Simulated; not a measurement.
The system is ZrO2.

```
Zr O
1.0
     5.26000    0.00000    0.00000
     0.00000    5.06800    0.00000
     0.00000    0.00000    5.07700
Zr O
4 8
Direct
  0.53000 0.73300 0.25000
  0.47000 0.26700 0.75000
  0.03000 0.26700 0.25000
  0.97000 0.73300 0.75000
  0.72900 0.46300 0.50000
  0.27100 0.53700 0.00000
  0.22900 0.53700 0.50000
  0.77100 0.46300 0.00000
  0.86100 0.93200 0.39400
  0.13900 0.06800 0.89400
  0.36100 0.06800 0.39400
  0.63900 0.93200 0.89400
```

Measurements of this composition are mostly on another form, of space group No. 14.

Base run:

```yaml
Program: an electronic-structure code
Functional: r2SCAN
Potentials_or_basis: built-in PAW
Cutoff: "500 eV (not typed: the program's choice for these potentials)"
k_mesh: 5 × 5 × 5
Occupations: fermi-dirac, width 0.05 eV
Spin: no spin polarisation
```

Its results: band gap on the k mesh 4.39 eV, indirect (least direct gap 4.59 eV); pressure 2.5 GPa; largest force 0.230 eV/Å.

**Question.** The run is repeated on the same cell with these changes: functional from r2SCAN to PBEsol; cutoff from 500 eV (not typed: the program's choice for these potentials) to 420 eV (not typed: the program's choice for these potentials). What comes out?

**Answer.** Band gap on the k mesh 3.82 eV, indirect (least direct gap 4.02 eV); pressure -0.9 GPa; largest force 0.214 eV/Å.

r2SCAN gives the wider gap, since meta-GGAs in the generalised Kohn-Sham scheme recover part of the derivative discontinuity.

Caveats: the PAW data sets come from PBE, with cores solved anew for the run's functional, which leaves a small shift of forces and pressure.

Wall times with 12 atoms in the input: PBEsol band structure, 35 s; r2SCAN band structure, 45 s. They ran on 4 threads of Intel Xeon at 2.7 GHz. Launch command: `dft run input.yaml --threads 4 --pin off --max-ram 11264MiB --backend cpu --events-out ev --progress --plain --runs-dir out`. Each time covers all that its run computed. The hosts were shared, so the times are rough. The program was a development build.
